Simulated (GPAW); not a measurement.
# YbP (Fm-3m) in GPAW: further runs, part 2 of 2

GPAW 26.7.0. The steps go on from the part before.

### Step 3. Equation of state, PBE+D3(BJ), collinear spin, ferromagnetic start

run.py

```python
import spglib
from ase import Atoms
from ase.calculators.mixing import SumCalculator
from ase.eos import EquationOfState
from ase.io import Trajectory, read
from ase.units import GPa
from dftd3.ase import DFTD3
from gpaw import GPAW, PW

atoms = read('YbP.cif')
cell, positions, numbers = spglib.find_primitive(
    (atoms.cell[:], atoms.get_scaled_positions(), atoms.numbers), symprec=1e-4)
atoms = Atoms(numbers, cell=cell, scaled_positions=positions, pbc=True)
atoms.set_initial_magnetic_moments([1.0, 0.0])

traj = Trajectory('eos.traj', 'w')
volumes, energies = [], []
for x in [0.94, 0.96, 0.98, 1.0, 1.02, 1.04, 1.06]:
    a = atoms.copy()
    a.set_cell(atoms.cell * x**(1 / 3), scale_atoms=True)
    calc = GPAW(mode=PW(800),
                xc='PBE',
                kpts={'size': (6, 6, 6), 'gamma': True},
                occupations={'name': 'fermi-dirac', 'width': 0.05},
                nbands=29,
                convergence={'density': 1e-05, 'energy': 1e-05},
                maxiter=150,
                txt=f'eos-{x:.2f}.txt')
    a.calc = SumCalculator([calc, DFTD3(method='pbe', damping='d3bj')])
    energies.append(a.get_potential_energy())
    volumes.append(a.get_volume())
    p = -a.get_stress()[:3].mean() / GPa
    calc.write(f'eos-{x:.2f}.gpw')
    traj.write(a)
    print(f'{x:.2f} {volumes[-1]:10.4f} A^3 {energies[-1]:14.6f} eV {p:9.3f} GPa', flush=True)

v0, e0, B = EquationOfState(volumes, energies, eos='birchmurnaghan').fit()
print(f'V0 = {v0:.4f} A^3, E0 = {e0:.6f} eV, B0 = {B / GPa:.2f} GPa')
```

YbP.cif is that of step 2.

Potentials or basis: GPAW PAW data sets (gpaw-data 1.2.1), pw.

The run is started by

```sh
$ OMP_NUM_THREADS=1 python run.py
```

The log of the run:

```text
__  _  _
 | _ |_)|_||  |
 |__||  | ||/\| - 26.7.0

Input parameters:
  mode=PW(ecut=800.0),
  convergence={'density': 1e-05, 'energy': 1e-05},
  kpts=MonkhorstPack(size=(6, 6, 6), gamma=True),
  maxiter=150,
  nbands=29,
  occupations=Occupations(name='fermi-dirac', width=0.05),
  xc=XC(name='PBE')

Diagonalizing LCAO Hamiltonian
Converting LCAO to pw mode

                Yb

       P

Atoms  # Å, Bohr magnetons
|   | symbol |        x |        y |        z |    initial magnetic moments |
|---|--------|----------|----------|----------|-----------------------------|
| 0 |     Yb | 2.738235 | 2.738235 | 2.738235 | ( 0.0000,  0.0000,  1.0000) |
| 1 |      P | 0.000000 | 0.000000 | 0.000000 | ( 0.0000,  0.0000,  0.0000) |

Unit cell  # Å
| periodic |        x |        y |        z |  lengths |    angles |
|----------|----------|----------|----------|----------|-----------|
|      yes | 0.000000 | 2.738235 | 2.738235 | 3.872449 | 60.000000 |
|      yes | 2.738235 | 0.000000 | 2.738235 | 3.872449 | 60.000000 |
|      yes | 2.738235 | 2.738235 | 0.000000 | 3.872449 | 60.000000 |

Number of symmetries: 48
Symmetry operations  # r_c * U_cc + t_c -> r_c
|    | kind |            matrix            |
|----|------|------------------------------|
|  0 |  σ   |  1, 0, 0,  1, 0,-1,  1,-1, 0 |
|  1 |  C2  |  1, 0, 0,  1,-1, 0,  1, 0,-1 |
|  2 |  E   |  1, 0, 0,  0, 1, 0,  0, 0, 1 |
|  3 |  σ   |  1, 0, 0,  0, 0, 1,  0, 1, 0 |
|  4 |  C4  |  1, 0,-1,  1, 0, 0,  1,-1, 0 |
[... 195 lines left out ...]
|iter:  16| |   -8.839395 | -5.02 | -2.67 |  +0.0350|
|iter:  17| |   -8.839720 | -5.50 | -2.80 |  -0.0104|
|iter:  18| |   -8.839984 | -5.64 | -3.07 |  -0.0060|
|iter:  19| |   -8.839981c| -7.33 | -3.80 |  +0.0005|
|iter:  20| |   -8.839967c| -7.66c| -4.20 |  +0.0001|
|iter:  21| |   -8.839966c| -7.98c| -4.83 |  -0.0001|
|iter:  22| |   -8.839967c| -9.00c| -5.44c|  -0.0000|

Converged in 22 steps
Energy contributions relative to reference atoms: (reference = -391888.186300)

Energy contributions:
  Kinetic:         -56.758688
  Coulomb:          52.484719
  Zero:              0.763769
  External:          0.000000
  Xc:               -5.318885
  Entropy:          -0.021763
  Spinorbit:         0.000000
  ----------------------------
  Free energy:      -8.850848
  Extrapolated:     -8.839967

dipole moment: (-14.810188, -14.810188, -14.810188)  # |e|*Ang

Total magnetic moment: (0.000000, 0.000000, -0.000021)

Local magnetic moments
|        x |        y |         z |
|----------|----------|-----------|
| 0.000000 | 0.000000 | -0.000006 |  # Yb   0
| 0.000000 | 0.000000 | -0.000003 |  # P    1

Fermi level: 7.814
Eigenvalues  # (at kpt = [0.000, 0.000, 0.000])
| band index |      eig [eV] | occ [0-1] |      eig [eV] | occ [0-1] |
|------------|---------------|-----------|---------------|-----------|
|          0 |       -42.918 |     1.000 |       -42.918 |     1.000 |
|        ... |               |           |               |           |
|          4 |        -2.712 |     1.000 |        -2.712 |     1.000 |
|          5 |         6.991 |     1.000 |         6.991 |     1.000 |
|          6 |         6.991 |     1.000 |         6.991 |     1.000 |
|          7 |         6.991 |     1.000 |         6.991 |     1.000 |
|          8 |         7.394 |     1.000 |         7.394 |     1.000 |
|          9 |         7.467 |     0.999 |         7.467 |     0.999 |
[... 8 lines left out ...]
|         18 |        11.635 |     0.000 |        11.635 |     0.000 |
|         19 |        11.635 |     0.000 |        11.635 |     0.000 |
|        ... |               |           |               |           |
|         28 |        28.670 |     0.000 |        28.670 |     0.000 |

No gap
No difference between direct/indirect transitions

Stress tensor  # eV/Ang^3
|         x |         y |         z |
|-----------|-----------|-----------|
| -0.042836 | -0.000000 |  0.000000 |
| -0.000000 | -0.042836 | -0.000000 |
|  0.000000 | -0.000000 | -0.042836 |

# Writing to eos-0.96.gpw (mode='')
```

eos-1.00.txt:

```text
SCF iterations
|iter     | |      energy | eigst |  dens |  magmom |
|---------|-|-------------|-------|-------|---------|
|iter:   1| |  -13.376620 | -0.16 |       |  +0.8300|
|iter:   2| |  -11.714092 | -2.03 | -0.98 |  +0.7934|
|iter:   3| |  -14.835629 | -0.41 | -1.03 |  +0.4115|
|iter:   4| |   -8.922475 | -0.78 | -0.66 |  +0.5103|
[... 67 lines left out ...]
|        ... |               |           |               |           |
|         28 |        27.632 |     0.000 |        27.632 |     0.000 |

No gap
No difference between direct/indirect transitions

Stress tensor  # eV/Ang^3
|         x |         y |         z |
|-----------|-----------|-----------|
| -0.020865 | -0.000000 |  0.000000 |
| -0.000000 | -0.020865 |  0.000000 |
|  0.000000 |  0.000000 | -0.020865 |

# Writing to eos-1.00.gpw (mode='')
```

It took 9.2 min on 1 thread of AMD EPYC 7R43 (Zen 3), shared host; peak memory 0.59 GiB.

What came out:

```yaml
Equilibrium_volume: 21.41 Å³/atom
Bulk_modulus: 73 GPa
Pressure_derivative_of_the_bulk_modulus: 4.1
```

Energy against volume, from the lowest point:
```
volume (Å³/atom)  energy (meV/atom)
          20.103              20.09
          20.531               8.77
          20.959               2.23
          21.387               0.00
          21.814               1.65
          22.242               6.86
          22.670              15.22
```

Caveat: one-centre terms of the f shell are cut off; spin-orbit coupling is left out, which moves the levels of the heavy elements; without U or exact exchange the f levels are misplaced, which can close gaps and shift moments and volumes. The state reached can hang on the start; a lower one may exist.
